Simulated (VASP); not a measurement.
HfBe2:

```xyz
3
Lattice="3.7795 0.0000 0.0000 -1.8898 3.2731 0.0000 0.0000 0.0000 3.1700" Properties=species:S:1:pos:R:3 pbc="T T T"
Hf    0.0000    0.0000    0.0000
Be    1.8898    1.0910    1.5850
Be    0.0000    2.1821    1.5850
```

The cell comes from a database or a generator and needn't be the stable form of this composition.

| Quantity | Value |
| --- | --- |
| Program | VASP 6.6.1 |
| Task | single point |
| Functional | PBE |
| Potentials or basis | VASP PAW PBE potentials, release 64 (Hf_pv, Be) |
| Cutoff | 520 eV |
| k mesh | 8 × 8 × 8 |
| Occupations | fermi-dirac, width 0.05 eV |
| Spin | no spin polarisation |

On this cell: pressure 0.5 GPa; largest force under 0.003 eV/Å; band gap on the k mesh none (metal or under the smearing width).

The same run follows on a disturbed copy (atoms moved at random, drawn with an rms of 0.05 Å):

```
Hf Be
1.0
     3.77950    0.00000    0.00000
    -1.88975    3.27314    0.00000
     0.00000    0.00000    3.16996
Hf Be
1 2
Cartesian
  0.0178 -0.0384 -0.0137
  1.8385 1.0849 1.5643
  -0.0306 2.2079 1.5837
```

What does the disturbed cell give?

The energy (extrapolated to zero smearing) moves by +10.0 meV/atom; pressure 0.7 GPa; largest force 0.650 eV/Å; band gap on the k mesh none (metal or under the smearing width).

Forces in eV/Å, atoms in the order of the input:
```
Hf  -0.514  0.398  0.021
Be   0.359  0.004  0.056
Be   0.155 -0.401 -0.078
```

Stress tensor (GPa, compression positive):
```
 1.02  0.18 -0.02
 0.18  0.64  0.02
-0.02  0.02  0.59
```

Run times: of two timed runs behind this (PBE single point; inputs of 3 atoms), the shorter needed 14 s of wall time and the longer 59 s, on one MPI rank of Intel Xeon Platinum 8559C (Emerald Rapids). Launch command: `mpirun -np 1 vasp_std > vasp.out`. The hosts were shared with other jobs.
